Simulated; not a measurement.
**MgAu: frozen-core PAW against all-electron methods**

```
Mg Au
1.0
     3.25900    0.00000    0.00000
     0.00000    3.25900    0.00000
     0.00000    0.00000    3.25900
Mg Au
1 1
Direct
  0.50000 0.50000 0.50000
  0.00000 0.00000 0.00000
```

Atoms are numbered in the order listed.

The cell is COD entry 9008804, as deposited and not checked against the literature; nothing was relaxed.

All numbers are computed: DFT, PBE, PAW with the program's default frozen-core files, fully relativistic files with spin-orbit coupling; DFT, PBE, all-electron LAPW, Dirac equation with spin-orbit coupling.

For PAW: a Γ-centred 11×11×11 k mesh, Fermi–Dirac smearing of 0.05 eV, cutoff 420 eV, no spin polarisation. LAPW targets a basis error of 1 meV/atom. The runs share mesh, smearing and spin set-up. Plane-wave (PAW) pressures include the program's estimate of the Pulay term.

Stress and pressure are positive in compression.

Levels count from the Fermi level.

PAW results:

```json
{"quantity": "pressure (GPa)", "PAW": "3.17"}
{"quantity": "highest filled level at Γ (eV)", "PAW": "-3.368"}
{"quantity": "lowest empty level at Γ (eV)", "PAW": "4.617"}
{"quantity": "highest filled level at X (eV)", "PAW": "-2.352"}
{"quantity": "lowest empty level at X (eV)", "PAW": "7.511"}
```

Problem. What does full-potential LAPW give for the same quantities?

Solution. 
```csv
quantity,LAPW
pressure (GPa),3.15
highest filled level at Γ (eV),-3.367
lowest empty level at Γ (eV),4.619
highest filled level at X (eV),-2.351
lowest empty level at X (eV),7.513
```

Cost: of two timed runs behind this (inputs of 2 atoms), the shorter needed 19 s of wall time and the longer 2.1 min, on one thread (processor not recorded). The program was a development build.
